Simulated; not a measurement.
Computed bands of a relaxed Tl2O slab cut along (1 0 1).

Miller indices refer to the conventional cell of R-3m (No. 166), a = 3.624 Å, b = 3.624 Å, c = 39.837 Å, α = 90.00°, β = 90.00°, γ = 120.00°.

The slab has 24 planes, was cut to end in Tl at the top (+c) and Tl at the bottom, and its atoms stand where a relaxation without spin-orbit coupling left them. Listed are levels within 1.2 eV of the Fermi level, the 22 nearest at most. Weights are Löwdin projections on the datasets' atomic orbitals, as shares of the full norm: they are low for levels that spill into the vacuum or into shells that a dataset lacks. Two planes next to each face count as outer, 4 of 24 in all, so a level spread evenly over the slab has a weight near 0.17.

```yaml
crystal:
  lattice:
    - [3.62385, 0.00000, 0.00000]
    - [-1.81192, 13.32016, 0.00000]
    - [0.00000, 0.00000, 26.75720]
  atoms:
    - { symbol: Tl, position: [0.33820, 0.67618, 0.27317] }
    - { symbol: Tl, position: [0.08846, 0.17682, 0.28983] }
    - { symbol: O, position: [0.87890, 0.75760, 0.31989] }
    - { symbol: O, position: [0.62954, 0.25899, 0.33656] }
    - { symbol: Tl, position: [0.44292, 0.88573, 0.34820] }
    - { symbol: Tl, position: [0.19430, 0.38864, 0.36347] }
    - { symbol: Tl, position: [0.83412, 0.66804, 0.40158] }
    - { symbol: Tl, position: [0.58665, 0.17330, 0.41886] }
    - { symbol: O, position: [0.39689, 0.79370, 0.43140] }
    - { symbol: O, position: [0.15022, 0.30055, 0.44766] }
    - { symbol: Tl, position: [0.95548, 0.91096, 0.46656] }
    - { symbol: Tl, position: [0.70819, 0.41653, 0.48313] }
    - { symbol: Tl, position: [0.34732, 0.69449, 0.51687] }
    - { symbol: Tl, position: [0.10003, 0.20006, 0.53344] }
    - { symbol: O, position: [0.90529, 0.81047, 0.55234] }
    - { symbol: O, position: [0.65863, 0.31732, 0.56860] }
    - { symbol: Tl, position: [0.46886, 0.93772, 0.58114] }
    - { symbol: Tl, position: [0.22139, 0.44298, 0.59842] }
    - { symbol: Tl, position: [0.86122, 0.72239, 0.63653] }
    - { symbol: Tl, position: [0.61259, 0.22530, 0.65180] }
    - { symbol: O, position: [0.42597, 0.85203, 0.66344] }
    - { symbol: O, position: [0.17661, 0.35342, 0.68011] }
    - { symbol: Tl, position: [0.96705, 0.93421, 0.71017] }
    - { symbol: Tl, position: [0.71732, 0.43484, 0.72683] }
```

The calculation used an electronic-structure code, DFT PBE, scalar-relativistic, plane waves, PAW.

Plane waves to 420 eV, a k mesh through Γ of 7×2×1 on the computed 24-atom cell and Gaussian smearing (0.05 eV); no spin polarisation. The cell repeats along c with a dipole correction in the vacuum.

Launched as
```bash
dft run input.yaml --threads 4 --pin off --max-ram 10240MiB --backend cpu --events-out ev --progress --plain --runs-dir out
```

17 min on 4 threads of Arm Neoverse V1, on a shared host, peak memory 8.6 GiB

Levels at k1 (0.500, 0.000), in eV from the Fermi level, with weights (averaged over levels within 1.5 meV, which needn't be degenerate by symmetry):
```
 level  outer two planes of both faces
-1.119                            0.22
-1.115                            0.14
-0.965                            0.14
-0.906                            0.02
-0.725                            0.02
-0.634                            0.02
 0.490                            0.14
 0.735                            0.16
 0.780                            0.10
 0.958                            0.22
```

Levels at Γ (0.000, 0.000), in eV from the Fermi level, with weights (averaged over levels within 1.5 meV, which needn't be degenerate by symmetry):
| level | outer two planes of both faces |
| --- | --- |
| -1.145 | 0.12 |
| -0.572 | 0.02 |
| -0.534 | 0.02 |
| 0.534 | 0.22 |
| 0.597 | 0.20 |
| 1.074 | 0.32 |

Levels at k2 (0.000, 0.500), in eV from the Fermi level, with weights (averaged over levels within 1.5 meV, which needn't be degenerate by symmetry):
```json
{"level": "-1.063", "outer two planes of both faces": "0.02"}
{"level": "-1.040", "outer two planes of both faces": "0.04"}
{"level": "-0.847", "outer two planes of both faces": "0.06"}
{"level": "-0.763", "outer two planes of both faces": "0.06"}
{"level": "0.686", "outer two planes of both faces": "0.24"}
{"level": "0.923", "outer two planes of both faces": "0.32"}
{"level": "1.173", "outer two planes of both faces": "0.50"}
```

The slab has a gap of 1.02 eV on the points sampled. No listed level has a weight of 0.6 or more on the outer planes. In a slab this thin the states of the two faces can couple and split. Spin-orbit coupling is left out, which matters for the bands of heavy elements.
